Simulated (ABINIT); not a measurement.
A calculation with ABINIT 10.8.3 (patched build) of Cu3Sn (native input, structure from a POSCAR):

Contents of run.abi:

```
# Pseudopotentials
pp_dirpath "./"
pseudos "Sn.GGA_PBE-JTH.xml, Cu.GGA_PBE-JTH.xml"

# Structure
structure "poscar:POSCAR"
natom 4

# Plane-wave basis
ecut 707.496042 eV
pawecutdg 48.0

# k points
kptopt 1
ngkpt 8 8 8
nshiftk 1
shiftk 0.0 0.0 0.0

# Exchange and correlation
ixc 11

# Bands and occupations
nband 43
occopt 3
tsmear 0.05 eV

# SCF cycle
nstep 100
tolvrs 1.0e-9

# Output
iomode 3
prtwf 0
prtden 0
prteig 0
prtebands 0
enunit 1
```

Contents of POSCAR:

```
Cu3Sn
1.0
    0.0000000000      3.0830250000      3.0830250000
    3.0830250000      0.0000000000      3.0830250000
    3.0830250000      3.0830250000      0.0000000000
Sn Cu
1 3
Direct
    0.0000000000      0.0000000000      0.0000000000  Sn
    0.2500000000      0.2500000000      0.2500000000  Cu
    0.7500000000      0.7500000000      0.7500000000  Cu
    0.5000000000      0.5000000000      0.5000000000  Cu
```

Potentials or basis: JTH PAW PBE v2.0.

The run is started by

```sh
$ abinit run.abi > log 2>&1
```

The cell comes from a database or a generator and needn't be the stable form of this composition.

Question: Write the same calculation in another form: ASE script, Cartesian positions.

Answer: As run:

File run.py:

```python
import json, os
import numpy as np
from ase.units import GPa
from ase.calculators.abinit import Abinit, AbinitProfile
from ase.io import read

atoms = read('Cu3Sn.xyz')

profile = AbinitProfile(command='abinit', pp_paths=[os.path.abspath('pseudos')])
params = dict(
    pps='pawxml', xc='PBE',
    ecut=707.496,
    pawecutdg=1306.1465,
    kptopt=1,
    ngkpt=[8, 8, 8],
    nshiftk=1,
    shiftk=[0.0, 0.0, 0.0],
    ixc=11,
    nband=43,
    occopt=3,
    tsmear=0.05,
    nstep=100,
    tolvrs=1e-09,
    prtwf=0,
    prtden=0,
)

atoms.calc = Abinit(profile=profile, directory='run', **params)
energy = atoms.get_potential_energy()
forces = atoms.get_forces()
stress = atoms.get_stress()
print(f'energy {energy:.6f} eV')
print('forces (eV/A)')
print(np.round(forces, 5))
print('stress (GPa, Voigt, tension positive)', np.round(stress / GPa, 4))
json.dump(dict(energy=energy, forces=forces.tolist(), stress=stress.tolist(), cell=atoms.cell.tolist(), frac=atoms.get_scaled_positions(wrap=False).tolist()), open('results.json', 'w'))
```

The input Cu3Sn.xyz:

```xyz
4
Lattice="0.0000000000 3.0830250000 3.0830250000 3.0830250000 0.0000000000 3.0830250000 3.0830250000 3.0830250000 0.0000000000" Properties=species:S:1:pos:R:3 pbc="T T T"
Sn     0.0000000000      0.0000000000      0.0000000000
Cu     1.5415125000      1.5415125000      1.5415125000
Cu     4.6245375000      4.6245375000      4.6245375000
Cu     3.0830250000      3.0830250000      3.0830250000
```

Potentials or basis: JTH PAW PBE v2.0.

Command:

```sh
$ python run.py
```

Both were run:

|  | native input, structure from a POSCAR | ASE script, Cartesian positions |
| --- | --- | --- |
| Pressure | -0.2 GPa | -0.2 GPa |
| Band gap on the k mesh | none (metal or under the smearing width) | none (metal or under the smearing width) |
| Valence electrons inside the program's atomic spheres | Sn 12.03; Cu 17.35, 17.31 | Sn 12.03; Cu 17.35, 17.31 |

Keys that steer only the numerical path or the files written may differ.

Cost: two timed runs behind this (PBE single point; inputs of 4 atoms) took 3.1 min of wall time each, on one thread of Intel Xeon Platinum 8375C (Ice Lake). The hosts were shared with other jobs.
